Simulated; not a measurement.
How far is PAW off for NbRu?

```
Nb Ru
1.0
     3.00000    0.00000    0.00000
     0.00000    3.00000    0.00000
     0.00000    0.00000    3.38000
Nb Ru
1 1
Direct
  0.00000 0.00000 0.00000
  0.50000 0.50000 0.50000
```

Atoms are numbered in the order listed.

The geometry is COD entry 1538200, unchecked; take it as a test cell.

Spin polarisation is left out, and whether a magnetic state lies lower isn't shown here.

Levels of theory: DFT, PBEsol, PAW with the program's default frozen-core files, scalar-relativistic; DFT, PBEsol, all-electron LAPW, scalar-relativistic.

For PAW: a Γ-centred 11×11×10 k mesh, Fermi–Dirac smearing of 0.05 eV, cutoff 420 eV, no spin polarisation; the PAW files were made with PBE, and the program remakes their frozen cores for this functional. LAPW targets a basis error of 0.5 meV/atom. The runs share mesh, smearing and spin set-up. Plane-wave (PAW) pressures include the program's estimate of the Pulay term.

Stress and pressure are positive in compression.

Levels count from the Fermi level.

```json
{"quantity": "pressure (GPa)", "PAW": "4.61", "LAPW": "4.59"}
{"quantity": "stress xx (GPa)", "PAW": "4.73", "LAPW": "4.73"}
{"quantity": "stress zz (GPa)", "PAW": "4.35", "LAPW": "4.32"}
{"quantity": "highest filled level at Γ (eV)", "PAW": "-1.358", "LAPW": "-1.357"}
{"quantity": "lowest empty level at Γ (eV)", "PAW": "0.233", "LAPW": "0.235"}
{"quantity": "highest filled level at X (eV)", "PAW": "-0.946", "LAPW": "-0.947"}
{"quantity": "lowest empty level at X (eV)", "PAW": "0.243", "LAPW": "0.242"}
{"quantity": "highest filled level at R (eV)", "PAW": "-0.893", "LAPW": "-0.892"}
{"quantity": "lowest empty level at R (eV)", "PAW": "0.749", "LAPW": "0.750"}
```

Timing: of two timed runs behind this (inputs of 2 atoms), the shorter needed 5.9 s of wall time and the longer 52 s, on one thread (processor not recorded). The program was a development build.
